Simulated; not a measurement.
Barrier of one jump, Li in InP

Method: DFT PBEsol, scalar-relativistic, plane waves, PAW. Settings: 420 eV cutoff, 2×2×2 k-mesh, Gaussian smearing of 0.02 eV, no spin polarisation.

In a supercell of 12 host sites with charge +1, interstitial Li hops to an equivalent place, moving 3.41 Å between the relaxed ends. Climbing-image nudged elastic band at fixed cell with images 0 (start) to 6 (end), the path measured over all atoms, converged to 0.05 eV/Å; the order of the saddle wasn't checked, and the small cell leaves errors of about a tenth of an eV.

Command:

```bash
dft run input.yaml --threads 4 --pin off --max-ram 8192MiB --backend cpu --events-out ev --progress --plain --runs-dir out
```

Input:

```yaml
crystal:
  lattice:
    - [0.0, 0.0, 6.8109863045]
    - [0.0, 7.1857340302, 0.0]
    - [-6.223028215, -3.5928670151, 0.0]
  atoms:
    - { symbol: In, position: [0.5054240188, 0.3372925814, 0.3372925992] }
    - { symbol: In, position: [0.5054177249, 1.0000118518, 0.6627293636] }
    - { symbol: In, position: [0.5054116686, 0.6627275176, 1.0000124414] }
    - { symbol: In, position: [-0.0044900095, 0.6501080205, 0.650108466] }
    - { symbol: In, position: [-0.004494022, 0.3498767548, 0.9999857744] }
    - { symbol: In, position: [-0.0044903651, 0.9999855163, 0.3498712495] }
    - { symbol: P, position: [0.8766464661, 0.3222137959, 0.3222129057] }
    - { symbol: P, position: [0.8766287347, 0.9999881482, 0.6777692881] }
    - { symbol: P, position: [0.8766211807, 0.6777719535, 0.9999875586] }
    - { symbol: P, position: [0.3729319273, 0.6690904441, 0.669089906] }
    - { symbol: P, position: [0.3729151176, 0.330922711, 1.0000127225] }
    - { symbol: P, position: [0.3729190228, 1.000014078, 0.3309270633] }
    - { symbol: Li, position: [0.2211536242, -1.28383e-05, -1.11896e-05] }
total_charge: 1
basis:
  ecutwfc: 420
  xc_grid: 2
kpoints:
  mp_grid: { grid: [2, 2, 2], shift: [0.0, 0.0, 0.0] }
hamiltonian:
  xc: pbesol
scf:
  occupations: { method: gaussian, width: 0.02 }
output:
  forces: true
neb:
  images: 5
  f_tol: 0.05
  max_iterations: 70
  order_check: false
  final_atoms:
    - { symbol: In, position: [0.495505978, 0.3498909804, 0.3498767548] }
    - { symbol: In, position: [0.4955099905, 0.9999995545, 0.6501080205] }
    - { symbol: In, position: [0.4955096349, 0.6501142668, 0.9999855163] }
    - { symbol: In, position: [0.0054116686, 0.6627150762, 0.6627275176] }
    - { symbol: In, position: [0.0054177249, 0.3372824882, 1.0000118518] }
    - { symbol: In, position: [0.0054240188, 0.9999999822, 0.3372925814] }
    - { symbol: P, position: [0.8729151176, 0.3309099885, 0.330922711] }
    - { symbol: P, position: [0.8729319273, 1.0000005381, 0.6690904441] }
    - { symbol: P, position: [0.8729190228, 0.6690870147, 1.000014078] }
    - { symbol: P, position: [0.3766211807, 0.6777843949, 0.6777719535] }
    - { symbol: P, position: [0.3766287347, 0.3222188601, 0.9999881482] }
    - { symbol: P, position: [0.3766464661, 1.0000008902, 0.3222137959] }
    - { symbol: Li, position: [0.7211536242, -1.6487e-06, -1.28383e-05] }
```

Course of the band:

```json
{"iteration": "1", "largest band force (eV/Å)": "1.145", "climbing image": "none", "energies over image 0 (eV)": "0.000 0.183 0.594 0.792 0.563 0.183 0.000"}
{"iteration": "2", "largest band force (eV/Å)": "0.222", "climbing image": "3", "energies over image 0 (eV)": "0.000 0.141 0.432 0.520 0.322 0.103 0.000"}
{"iteration": "3", "largest band force (eV/Å)": "0.047", "climbing image": "3", "energies over image 0 (eV)": "0.000 0.109 0.374 0.515 0.351 0.108 0.000"}
```

Final band:

```csv
image,path (Å),E − E(0) (eV),Li x (Å),Li y (Å),Li z (Å),force on Li (eV/Å)
0,0.00,0.000,0.000,0.000,1.506,0.01
1,0.52,0.109,0.000,0.000,2.026,0.39
2,1.05,0.374,0.000,0.000,2.557,0.46
3,1.57,0.515,0.000,0.000,3.089,0.01
4,2.18,0.351,0.000,0.000,3.702,0.41
5,2.79,0.108,0.000,0.000,4.320,0.31
6,3.39,0.000,0.000,0.000,4.912,0.01
```

Barrier 0.51 eV. It took 34 s on 4 threads of INTEL(R) XEON(R) PLATINUM 8581C CPU @ 2.10GHz (Emerald Rapids) (shared host), peak memory 1.6 GiB.